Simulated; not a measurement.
# A film clamped to a substrate in NaMgF3

Method: DFT PBE, scalar-relativistic, plane waves, PAW. Settings: plane waves to 420 eV, k-mesh 6×6×6 (Γ-centred), Gaussian smearing 0.05 eV. No spin polarisation. Energies are free energies at this smearing, counted from the undisturbed cell; pressure is positive in compression.

The undisturbed cell (as given, not relaxed at this level; it stands at 0.2 GPa, and it needn't be the usual structure):

```yaml
crystal:
  lattice:
    - [3.95084, 0.00000, 0.00000]
    - [0.00000, 3.95084, 0.00000]
    - [0.00000, 0.00000, 3.95084]
  atoms:
    - { symbol: Na, position: [0.00000, 0.00000, 0.00000] }
    - { symbol: Mg, position: [0.50000, 0.50000, 0.50000] }
    - { symbol: F, position: [0.50000, 0.50000, 0.00000] }
    - { symbol: F, position: [0.50000, 0.00000, 0.50000] }
    - { symbol: F, position: [0.00000, 0.50000, 0.50000] }
```

The cell (5 atoms, V0 = 61.67 Å³) is strained by p along both x and y and by q along z, fractional coordinates fixed. τp = (1/V0) ∂E/∂p = (σxx + σyy)(1 + p)(1 + q) and τq = (1/V0) ∂E/∂q = σzz(1 + p)², with tension positive.

```csv
p,q,ΔE (meV/atom),τp (GPa),τq (GPa)
0.000,0.000,0.00,-0.45,-0.23
-0.015,0.000,3.75,-6.14,-1.29
0.015,0.000,2.36,4.43,0.78
0.000,-0.015,1.56,-1.50,-2.53
0.000,0.015,0.90,0.57,1.72
```

Question: Get the second derivatives of the energy density.

Answer: Central differences give A = ∂τp/∂p = 352 GPa (C11 + C22 + 2 C12), C = ∂τq/∂q = 142 GPa (C33) and the cross term B = ∂τq/∂p = 69 GPa (C13 + C23); ∂τp/∂q = 69 GPa must equal B, and any difference shows higher-order terms. The ions are clamped. In a cubic crystal C11 = C = 142, C12 = B/2 = 35 GPa and A should be 2(C11 + C12) = 352 GPa; the bulk modulus is (C11 + 2 C12)/3 = 70 GPa.

Question: A film of this crystal grows with z along the normal on a substrate that imposes p. How does its thickness respond, and what does the misfit cost?

Answer: Count p and q from the stress-free cell. A free surface needs τq = 0, so q = −(B/C) p = -0.49 p. The energy density left is (A − B²/C) p²/2 = M p², with the biaxial modulus M = 159 GPa; a misfit of 1 % costs 1.23 meV/atom, against 1.36 meV/atom if the thickness were held.

At p = 0.030 the energies along q are 11.3 (q = -0.030), 9.2 (q = -0.015), 10.0 (q = 0.000), 13.1 (q = 0.015), 18.3 (q = 0.030) meV/atom.

Question: Does the linear rule hold at this misfit?

Answer: A parabola through the lowest point and its neighbours has its minimum at q = -0.012, 9.1 meV/atom. With the stress left in the starting cell, τp0 and τq0, linear elasticity gives q = −(τq0 + Bp)/C = -0.013 and E = V0(τp0 p + τq0 q + Ap²/2 + Bpq + Cq²/2)/N = 10.2 meV/atom. The energies differ by more than a tenth, so the quadratic law fails here: the gap holds the anharmonic part, with some error from the wide steps. Cubic terms also shift the vertex of so wide a parabola.

Symmetry holds off the tilts and polar distortions that many cubic perovskites undergo.

Run times: 23 of the runs behind this (PBE single point; inputs of 5 atoms) took 1.4 to 2.9 s of wall time each (median 2.7 s), on one thread (processor not recorded). The program was a development build.
